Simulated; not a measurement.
Wanted: the native input for a run.

* Task: projected density of states
* Functional: PBE0
* Potentials or basis: built-in PAW
* Cutoff: 420 eV (not typed: the program's choice for these potentials)
* k mesh: 5 × 5 × 5
* Occupations: fermi-dirac, width 0.05 eV
* Spin: no spin polarisation

Crystal: Zn2SeS.

```xyz
4
Lattice="1.9537 1.1280 6.3837 -1.9537 1.1280 6.3837 0.0000 -2.2560 6.3837" Properties=species:S:1:pos:R:3 pbc="T T T"
Se    0.0000    0.0000   11.9603
Zn    0.0000    0.0000    9.5061
Zn    0.0000    0.0000    0.0717
S     0.0000    0.0000    2.4006
```

The cell comes from a database or a generator and needn't be the stable form of this composition.

The input as run:

input.yaml

```yaml
crystal:
  lattice:
    - [1.9537496344, 1.1279978773, 6.383653157]
    - [-1.9537496344, 1.1279978773, 6.383653157]
    - [0.0, -2.2559957547, 6.383653157]
  atoms:
    - { symbol: Se, position: [0.62452694, 0.62452694, 0.62452694] }
    - { symbol: Zn, position: [0.49637739, 0.49637739, 0.49637739] }
    - { symbol: Zn, position: [0.00374386, 0.00374386, 0.00374386] }
    - { symbol: S, position: [0.12535081, 0.12535081, 0.12535081] }
hamiltonian:
  xc: pbe0
  pseudopotentials: { kind: paw }
kpoints:
  mp_grid: { grid: [5, 5, 5] }
scf:
  occupations: { method: fermi_dirac, width: 0.05 }
  n_extra_bands: 10
output:
  forces: true
  stress: true
  eigenvalues: true
  dos: { projected: true, de: 0.05 }
```

Potentials or basis: built-in PAW.

Launch:

```sh
$ dft run input.yaml --threads 2 --pin off --max-ram 5632MiB --backend cpu --events-out ev --progress --plain --runs-dir out
```

Results of the run:

The pressure is 1.2 GPa, the largest force is 0.034 eV/Å and the band gap on the k mesh is 3.27 eV, direct.

Caveat: odd divisions of the mesh miss points on the zone boundary, where band edges often lie, so the gap on the mesh can be too wide; the PAW data sets come from PBE, with cores solved anew for the run's functional, which leaves a small shift of forces and pressure; the density of states is complete only up to the lowest level of the last band computed; the thresholds are loose for stress.

Wall time 57 s on 2 threads of Intel(R) Xeon(R) 6975P-C (Granite Rapids), on a shared host, peak memory 2.4 GiB.
